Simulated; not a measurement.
A plane-wave DFT run (scalar-relativistic PAW potentials unless the input names others): input and command.

```yaml
crystal:
  lattice:
    - [0.0, 3.27933662, 3.27933662]
    - [3.27933662, 0.0, 3.27933662]
    - [3.27933662, 3.27933662, 0.0]
  atoms:
    - { symbol: Rb, position: [0.0, 0.0, 0.0] }
    - { symbol: Cl, position: [0.5, 0.5, 0.5] }
basis:
  ecutwfc: 420
kpoints:
  mp_grid: { grid: [6, 6, 6] }
hamiltonian:
  xc: lda
scf:
  occupations: { method: gaussian, width: 0.02 }
  mixing: { algorithm: anderson, beta: 0.95, ndim: 1, preconditioner: none }
  max_iter: 50
output:
  forces: true
  eigenvalues: true
  stress: true
```

```bash
dft run input.yaml --threads 1 --pin off --max-ram 1331MiB --backend cpu --events-out ev --progress --plain --runs-dir out
```

Abridged log:
```
Basis set: ecut = 420 eV, 1411 PW (Γ)
Bands: 12, of which v1, the nominal top of the filled ones, is band 8 counted from 1 (7 counted from 0)
Symmetry: 48 space group operations
k-points: 16 of 216
SCF iter   1: F=—  HF=-4218.734290 eV  |F-HF|=—  |Δ(HF+E_count)|=         —  Δρ=5.59e-3  dr2=2.54e-2  ethr=1.77e-3  ⟨swp⟩=8.1  Hψ=1352  notcnv=0
SCF iter   2: F=—  HF=-4218.736289 eV  |F-HF|=—  |Δ(HF+E_count)|=   2.00e-3  Δρ=5.00e-3  dr2=2.79e-2  ethr=1.59e-4  ⟨swp⟩=3.0  Hψ=535  notcnv=0
SCF iter   3: F=—  HF=-4218.744540 eV  |F-HF|=—  |Δ(HF+E_count)|=   8.25e-3  Δρ=6.87e-3  dr2=5.27e-2  ethr=1.59e-4  ⟨swp⟩=3.1  Hψ=433  notcnv=0
SCF iter   4: F=—  HF=-4218.760871 eV  |F-HF|=—  |Δ(HF+E_count)|=   1.63e-2  Δρ=9.38e-3  dr2=9.75e-2  ethr=1.59e-4  ⟨swp⟩=3.1  Hψ=568  notcnv=0
SCF iter   5: F=—  HF=-4218.788973 eV  |F-HF|=—  |Δ(HF+E_count)|=   2.81e-2  Δρ=1.28e-2  dr2=1.84e-1  ethr=1.59e-4  ⟨swp⟩=3.3  Hψ=502  notcnv=0
SCF iter   6: F=—  HF=-4218.846494 eV  |F-HF|=—  |Δ(HF+E_count)|=   5.75e-2  Δρ=1.75e-2  dr2=3.38e-1  ethr=1.59e-4  ⟨swp⟩=3.9  Hψ=633  notcnv=0
SCF iter   7: F=—  HF=-4218.941304 eV  |F-HF|=—  |Δ(HF+E_count)|=   9.48e-2  Δρ=2.40e-2  dr2=6.43e-1  ethr=1.59e-4  ⟨swp⟩=4.6  Hψ=612  notcnv=0
SCF iter   8: F=—  HF=-4219.147032 eV  |F-HF|=—  |Δ(HF+E_count)|=   2.06e-1  Δρ=3.25e-2  dr2=1.16e0  ethr=1.59e-4  ⟨swp⟩=4.9  Hψ=810  notcnv=0
   ...
SCF iter  43: F=—  HF=-5659.638203 eV  |F-HF|=—  |Δ(HF+E_count)|=    3.10e2  Δρ=1.28e0  dr2=2.43e3  ethr=1.59e-4  ⟨swp⟩=13.4  Hψ=3440  notcnv=0  defer=35
SCF iter  44: F=—  HF=-5349.565446 eV  |F-HF|=—  |Δ(HF+E_count)|=    3.10e2  Δρ=1.28e0  dr2=2.43e3  ethr=1.59e-4  ⟨swp⟩=14.6  Hψ=2945  notcnv=0  defer=10
SCF iter  45: F=—  HF=-5659.613466 eV  |F-HF|=—  |Δ(HF+E_count)|=    3.10e2  Δρ=1.28e0  dr2=2.43e3  ethr=1.59e-4  ⟨swp⟩=13.7  Hψ=3365  notcnv=0  defer=37
SCF iter  46: F=—  HF=-5349.556977 eV  |F-HF|=—  |Δ(HF+E_count)|=    3.10e2  Δρ=1.28e0  dr2=2.43e3  ethr=1.59e-4  ⟨swp⟩=14.4  Hψ=2924  notcnv=0  defer=8
SCF iter  47: F=—  HF=-5659.624816 eV  |F-HF|=—  |Δ(HF+E_count)|=    3.10e2  Δρ=1.28e0  dr2=2.43e3  ethr=1.59e-4  ⟨swp⟩=13.2  Hψ=3403  notcnv=0  defer=37
SCF iter  48: F=—  HF=-5349.568898 eV  |F-HF|=—  |Δ(HF+E_count)|=    3.10e2  Δρ=1.28e0  dr2=2.43e3  ethr=1.59e-4  ⟨swp⟩=10.7  Hψ=5653  notcnv=0
SCF iter  49: F=—  HF=-5659.619731 eV  |F-HF|=—  |Δ(HF+E_count)|=    3.10e2  Δρ=1.28e0  dr2=2.43e3  ethr=1.59e-4  ⟨swp⟩=27.5  Hψ=9556  notcnv=0
SCF iter  50: F=—  HF=-5349.560296 eV  |F-HF|=—  |Δ(HF+E_count)|=    3.10e2  Δρ=1.28e0  dr2=2.43e3  ethr=1.59e-4  ⟨swp⟩=11.6  Hψ=7291  notcnv=0
```

Q: What should be changed?

A: The fault is mixing far too strong (scf.mixing: not typed → {"algorithm": "anderson", "beta": 0.95, "ndim": 1, "preconditioner": "none"}, the first being the value of the sound run). Setting it back cures it. The log, from which this was withheld above, says: «Error: did not converge after 50 iterations: dr2 = 2.43e3 (threshold 1.00e-7), under the density mixer `anderson`; raise `scf.max_iter`, which need not help a stalled SCF, or adjust the mixing (`scf.mixing`) or, under a smearing, its width (`scf.occupations.width`, in either direction: another width is another result); this SCF holds its density and magnetisation to the symmetry operations that it keeps …» The run stopped without converging. A reference run from the same start on usual settings converged with pressure -1.48 GPa, largest force 0.000 eV/Å, gap on the mesh 4.58 eV.

Timing: of two timed runs behind this (inputs of 2 atoms; 1 unconverged or failed), the shorter lasted 1.8 s of wall time and the longer 23 s, on one thread (processor not recorded). The program was a development build.
